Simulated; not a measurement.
One structure, 3 elements: ZrO2, ZrS2, ZrSe2

Plane-wave DFT with scalar-relativistic PAW potentials, cutoff 420 eV, Γ-centred meshes chosen by cell and gap, Gaussian smearing with energies taken to zero width. Every cell was relaxed (cell and atoms) in a run of its own, within the symmetry of its start. Functional: PBE.

All members share space group P-3m1 and the same sites; only the element on one set of sites changes (O, S, Se). Members needn't be the stable form of their composition. Energies over the elements, where given, are against the elements' standard states in the same functional (H₂, N₂, O₂ and halogens uncorrected, Hg as a solid). The first member:

Space group P-3m1 (No. 164). a = 3.277 Å, b = 3.277 Å, c = 5.706 Å, α = 90.00°, β = 90.00°, γ = 120.00°
```
atom site symmetry x y z
  Zr    1a      -3m.  0.0000  0.0000  0.0000
   O    2d       3m.  0.6667  0.3333  0.8310
```

```tsv
compound	V (Å³/atom)	a (Å)	c (Å)	gap on mesh (eV)	energy over elements (eV/atom)
ZrO2	17.68	3.277	5.706	4.32	-3.202
ZrSe2	28.60	3.798	6.866	0.41	-1.360
```

Problem. Predict the member with S.

Solution. V (Å³/atom) 26.49, a (Å) 3.685, c (Å) 6.758, gap on mesh (eV) 1.14, energy over elements (eV/atom) -1.566. Interpolating linearly in period between O and Se would give 23.14 Å³/atom (12.7 % too small) and a gap of 2.36 eV, with -2.281 eV/atom over the elements. Over the whole series the volume grows at each step down the group; the gap narrows; binding against the elements weakens. The p levels of the anion rise down the group and lift the valence band, the usual cause of such narrowing. Less electronegative, larger anions gain less from charge transfer and lattice energy, in line with the weaker binding.

Each cell of ZrO2, ZrS2, ZrSe2 holds layers, and where no dispersion correction was added their binding is poorly described.

Cost: 7 timed runs behind this (inputs of 2 to 32 atoms) took 1.4 to 65 s of wall time each (median 11 s), on 1 to 10 threads of various Arm Neoverse and Intel Xeon processors (where recorded). Launch command of the longest: `dft run input.yaml --threads 2 --pin off --max-ram 5120MiB --backend cpu --events-out ev --progress --plain --runs-dir out`. Some hosts were shared, so the times are rough. The program was a development build.
